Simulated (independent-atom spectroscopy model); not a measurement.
**X-ray fluorescence of K₂OsCl₄O₂**

Material: K₂OsCl₄O₂, density 3.435 g/cm³ (from a cell in the Crystallography Open Database). Calculated with the Sherman equation for a thick sample under monochromatic light: primary fluorescence only, ideal detector. Only a fixed set of main lines is modelled (Kα, Kβ; from Sc Lℓ, Lη, Lα, Lβ1-4,6,15, Lγ1-3; from Gd Mα and Mβ, which are rough), and Siegbahn partners within 80 eV are merged at their weighted mean. Lines under 1 keV or 0.3 % are left out.

Conditions: 8.048 keV photons, incidence 90°, take-off 30° from the surface.

```csv
energy (keV),assignment,relative intensity,depth (μm)
1.909,"Os Mα1,2",33.5,1.6
1.977,Os Mβ,9.6,1.4
2.622,"Cl Kα1,2",86.2,1.1
2.816,"Cl Kβ1,3",7.8,1.3
3.313,"K Kα1,2",100.0,1.2
3.590,"K Kβ1,3",13.9,1.5
```

The depth is the 1/e sampling depth of each line in this geometry.

No peak is listed for O: its lines are not excited, lie outside the range or fall under the cut.
